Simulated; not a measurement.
The system is CaF2.

```
Ca F
1.0
     3.53250    0.00000    0.00000
     0.00000    4.16744    0.00000
     0.00000    0.00000    5.97778
Ca F
2 4
Direct
  0.00000 0.85503 0.20191
  0.00000 0.14497 0.70191
  0.50000 0.91036 0.48008
  0.00000 0.36682 0.35101
  0.00000 0.63318 0.85101
  0.50000 0.08964 0.98008
```

The cell comes from a database or a generator and needn't be the stable form of this composition.

```yaml
Program: an electronic-structure code
Task: relaxation of cell and atoms
Functional: r2SCAN
Potentials_or_basis: built-in PAW
Cutoff: "500 eV (not typed: the program's choice for these potentials)"
k_mesh: 8 × 7 × 5
Occupations: fermi-dirac, width 0.05 eV
Spin: no spin polarisation
```

At the start: volume 14.67 Å³/atom.

How do energy, volume and symmetry change on relaxing?

It ends after 7 steps and the volume is 14.08 Å³/atom (-4.0 %); space group Pmc2_1 (No. 26, to 0.05 Å).

The path:
```csv
step,energy change (eV),largest force (eV/Å),volume (Å³)
1,0.0000,0.0812,88.00
2,-0.0363,0.0083,84.74
3,-0.0369,0.0136,84.39
4,-0.0369,0.0057,84.41
5,-0.0342,0.0058,84.41
6,-0.0342,0.0013,84.46
7,-0.0343,0.0014,84.46
```

Final structure:
```
Ca F
1.0
     3.47265    0.00000    0.00000
     0.00000    4.12564    0.00000
     0.00000    0.00000    5.89508
Ca F
2 4
Direct
  0.00000 0.85557 0.20228
  0.00000 0.14443 0.70228
  0.50000 0.91017 0.47977
  0.00000 0.36707 0.35095
  0.00000 0.63293 0.85095
  0.50000 0.08983 0.97977
```

Caveat: the plane-wave basis is chosen anew once the cell has moved, so the energies of steps on either side of that aren't comparable; the PAW data sets come from PBE, with cores solved anew for the run's functional, which leaves a small shift of forces and pressure.

A run of the r2SCAN cell relaxation behind this (6 atoms in its input) took 1.9 min of wall time on one thread of Intel Xeon at 2.3 GHz, with a peak memory of 0.56 GiB. Command: `dft run input.yaml --threads 1 --pin off --max-ram 3584MiB --backend cpu --events-out ev --progress --plain --runs-dir out`. The host was shared with other jobs. The program was a development build.
